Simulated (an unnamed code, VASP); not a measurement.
KF (Carobbiite): VASP beside the unnamed code

```
CELL_PARAMETERS angstrom
0.00000 2.65879 2.65879
2.65879 0.00000 2.65879
2.65879 2.65879 0.00000
ATOMIC_POSITIONS crystal
K 0.00000 0.00000 0.00000
F 0.50000 0.50000 0.50000
```

Alike in both runs: functional r2SCAN; k mesh 8 × 8 × 8; occupations gaussian, width 0.02 eV; no spin polarisation.

The unnamed code relaxed the structure, and its values are those at the end. VASP's run is a single point on that final structure, the one shown.

|  | VASP | unnamed code |
| --- | --- | --- |
| version | VASP 6.6.1 | unnamed code |
| potentials or method | VASP PAW PBE potentials, release 64 (K_sv, F) | scalar-relativistic, plane waves, PAW |
| plane-wave cutoff (eV) | 520 | 500 |
| valence electrons in the cell | 16 | 16 |

|  | VASP | unnamed code | unnamed code less VASP |
| --- | --- | --- | --- |
| gap on the k mesh at the Fermi level (eV) | 6.91 | 6.91 | +0.001 |
| least direct gap on the mesh (eV) | 6.91 | 6.91 | +0.001 |
| pressure (GPa) | 0.0 | 0.0 | +0.04 |

Caveats: the PAW data sets were made with another functional, which shifts forces and pressure a little (VASP). A k mesh can miss the band edges. r2SCAN opens gaps a little over a GGA but as a rule still falls short of measured ones.

Run times:

|  | VASP | unnamed code |
| --- | --- | --- |
| wall time | not given | 7.8 s |
| run on | 1 core | 1 thread |
| processor | AMD EPYC 7R43 (Zen 3) | Arm Neoverse V1 |
| launch command | `mpirun -np 1 vasp_std > vasp.out` | `dft run input.yaml --threads 1 --pin off --max-ram 2560MiB --backend cpu --events-out ev --progress --plain --runs-dir out` |

Each run was timed once on a host shared with other jobs, which can slow it. The unnamed code's time covers its whole relaxation, of 3 steps. The unnamed code was a development build. These times show the scale of the cost.
